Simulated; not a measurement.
## MgPd: what a set of calculations says

Plane-wave DFT with scalar-relativistic PAW potentials. The crystal relaxes under PBE to Pm-3m with a = 3.186 Å, 16.17 Å³/atom. No spin polarisation.

Space group Pm-3m (No. 221). a = 3.186 Å, b = 3.186 Å, c = 3.186 Å, α = 90.00°, β = 90.00°, γ = 90.00°
```tsv
atom	site	symmetry	x	y	z
Mg	1b	m-3m	0.5000	0.5000	0.5000
Pd	1a	m-3m	0.0000	0.0000	0.0000
```

Each line comes from a run of its own, at the level named and at that level's relaxed cell.

- Compression. PBEsol: B0 = 105 GPa, B' = 4.7.
- Elasticity. PBEsol: B = 104, G = 21, E = 59 GPa, ν = 0.41 (Hill); the softest strain has 1 GPa, and in a metal so soft a constant, and with it G and E, hangs on mesh and smearing.
- Surfaces. PBE: (110) MgPd 1.06 J/m², work function 4.09 eV.

All values are for 0 K without zero-point motion.

Run times: 13 of the runs behind this took 3 s to 4.7 min of wall time each (median 3.4 s), on 1 to 2 threads of various Arm Neoverse and Intel Xeon processors (where recorded). Some shared hosts; development build.
